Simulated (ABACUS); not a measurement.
# TiRu: equation of state with PBE

The system is TiRu.

```
Ru Ti
1.0
     3.06700    0.00000    0.00000
     0.00000    3.06700    0.00000
     0.00000    0.00000    3.06700
Ru Ti
1 1
Direct
  0.00000 0.00000 0.00000
  0.50000 0.50000 0.50000
```

```
Program             : ABACUS 3.10.1
Task                : equation of state
Functional          : PBE
Potentials or basis : PseudoDojo NC SR 0.4.1 PBE standard
Cutoff              : 1361 eV
Density cutoff      : 5442 eV
Basis               : DZP LCAO (the cutoffs set its grid)
k mesh              : 9 × 9 × 9
Occupations         : fermi-dirac, width 0.05 eV
Spin                : no spin polarisation
```

```json
{
 "Equilibrium volume": "14.70 Å³/atom",
 "Bulk modulus": "215 GPa",
 "Pressure derivative of the bulk modulus": "4.1"
}
```

Energy against volume, from the lowest point:
| volume (Å³/atom) | energy (meV/atom) |
| --- | --- |
| 13.559 | 68.51 |
| 13.848 | 36.94 |
| 14.136 | 15.71 |
| 14.425 | 3.61 |
| 14.713 | 0.00 |
| 15.002 | 3.99 |
| 15.290 | 14.71 |

All runs of the series together: 47 s on 4 threads of AMD EPYC 7B13 (Zen 3), on a shared host.

Caveat: the atomic orbitals were generated for these runs and aren't a published set; the basis of atomic orbitals isn't converged, which shifts pressures, moduli and gaps. Zero-point motion and thermal expansion aren't in these numbers.
